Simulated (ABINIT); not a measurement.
A run of ABINIT 10.8.3 (patched build) is set up as follows.

The input run.abi:

```
pp_dirpath "./"
pseudos "Co.GGA_PBE-JTH.xml, Ti.GGA_PBE-JTH.xml"

structure "poscar:POSCAR"
natom 6

ecut 707.496042 eV
pawecutdg 48.0
pawxcdev 0

kptopt 1
ngkpt 7 7 7
nshiftk 1
shiftk 0.0 0.0 0.0

ixc 11

nband 52
occopt 3
tsmear 0.00183747

nsppol 2
spinat
     0.0000000000     0.0000000000     2.0000000000
     0.0000000000     0.0000000000     2.0000000000
     0.0000000000     0.0000000000     1.0000000000
     0.0000000000     0.0000000000     1.0000000000
     0.0000000000     0.0000000000     1.0000000000
     0.0000000000     0.0000000000     1.0000000000

nstep 100
tolvrs 1.0e-9

iomode 3
prtwf 0
prteig 0
prtebands 0
enunit 2
prtden 1
prtvha 1
prtvclmb 1
prtpot 1
```

POSCAR

```
Ti2Co
1.0
    0.0000000000      3.3650000000      3.3650000000
    3.3650000000      0.0000000000      3.3650000000
    3.3650000000      3.3650000000      0.0000000000
Co Ti
2 4
Direct
    0.7500000000      0.7500000000      0.7500000000  Co
    0.5000000000      0.5000000000      0.5000000000  Co
    0.1250000000      0.6250000000      0.1250000000  Ti
    0.1250000000      0.1250000000      0.6250000000  Ti
    0.6250000000      0.1250000000      0.1250000000  Ti
    0.1250000000      0.1250000000      0.1250000000  Ti
```

Potentials or basis: JTH PAW PBE v2.0.

Command:

```console
$ mpirun --bind-to none -np 4 abinit run.abi > log 2>&1
```

Question: Estimate the site moments.

Answer: Co +0.54; Ti +0.01 μB.

Question: Predict the net moment.

Answer: 1.03 μB per cell.

Question: What does it give for the pressure?

Answer: 24.0 GPa.

Caveat: small starting moments can end in a higher magnetic state in this program; so large a pressure means that the cell lies far from this level's equilibrium, or that cutoff or potentials fall short; the atomic spheres overlap.

A run of the PBE single point behind this (6 atoms in its input) needed 9.8 min of wall time on 4 MPI ranks of Intel Xeon Platinum 8175M (Skylake/Cascade Lake). The host was shared with other jobs.
